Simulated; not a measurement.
# NbN: an axial (c/a) deformation path

The task here is to estimate one member of a computed series from the others.

Program: an electronic-structure code. Level of theory: DFT r2SCAN, scalar-relativistic, plane waves, PAW. These are calculated values, not measurements.

1 further run of the same task is left out (set aside as unsound or not needed).

**The structure to begin with**

The structure is hexagonal, space group P-6m2 (No. 187). The conventional cell has a = 2.940 Å, b = 2.940 Å, c = 2.790 Å, α = 90.00°, β = 90.00°, γ = 120.00°. Nb (site symmetry -6m2) is surrounded by 6 N at 2.20 Å. N (site symmetry -6m2) has 6 Nb at 2.20 Å as nearest neighbours.

As a file:

```
Nb N
1.0
     2.94000    0.00000    0.00000
    -1.47000    2.54611    0.00000
     0.00000    0.00000    2.79000
Nb N
1 1
Direct
  0.00000 0.00000 0.50000
  0.66667 0.33333 0.00000
```

The structure comes from the Crystallography Open Database.

Set-up of the first run:

Contents of input.yaml:

```yaml
crystal:
  lattice:
    - [2.9399979704, 0.0, 0.0]
    - [-1.4699989852, 2.5461129295, 0.0]
    - [0.0, 0.0, 2.79]
  atoms:
    - { symbol: Nb, position: [0.0, 0.0, 0.5] }
    - { symbol: "N", position: [0.6666666667, 0.3333333333, 0.0] }
basis:
  ecutwfc: 500
kpoints:
  mp_grid: { grid: [9, 9, 6] }
hamiltonian:
  xc: r2scan
scf:
  occupations: { method: gaussian, width: 0.1 }
output:
  forces: true
  stress: true
  eigenvalues: true
```

Run with:

```
dft run input.yaml --threads 1 --pin off --max-ram 1228MiB --backend cpu --events-out ev --progress --plain --runs-dir out
```

Steps of the session up to this table: A first look at the start; The reference: the undisturbed cell on the scan's mesh; Point ρ = 0.850; At ρ = 1.200; ρ = 0.920; Point ρ = 1.100.

One of the session's tables, all rows but one given; the rest of the session is left out.

The scan, with free energies counted from the undisturbed cell:

```
    ρ  ΔE (meV/atom)  pressure (GPa)
0.850          544.9            28.0
0.920          177.1            20.2
1.000            0.0            15.1
1.100              ?               ?
1.200          322.4            12.8
```

**Question.** Estimate the row for ρ = 1.100.

Worked estimate for «ΔE (meV/atom)». A straight line through the neighbours (1.000, 0.0) and (1.200, 322.4) gives 0.0 + (322.4 − 0.0) × (1.100 − 1.000) / (1.200 − 1.000) = 161.2; a parabola fitted to 3 rows on both sides gives 24.6.

**Answer.** ΔE (meV/atom): 51.5; pressure (GPa): 12.7. In «ΔE (meV/atom)» the line misses by +109.7 and the parabola by -26.9.

Timing: 6 of the runs behind this (r2SCAN single point; inputs of 2 atoms) took 4.4 to 22 s of wall time each (median 18 s), on one thread of Intel Xeon Platinum 8488C (Sapphire Rapids), where recorded. Some hosts were shared with other jobs. The program was a development build.
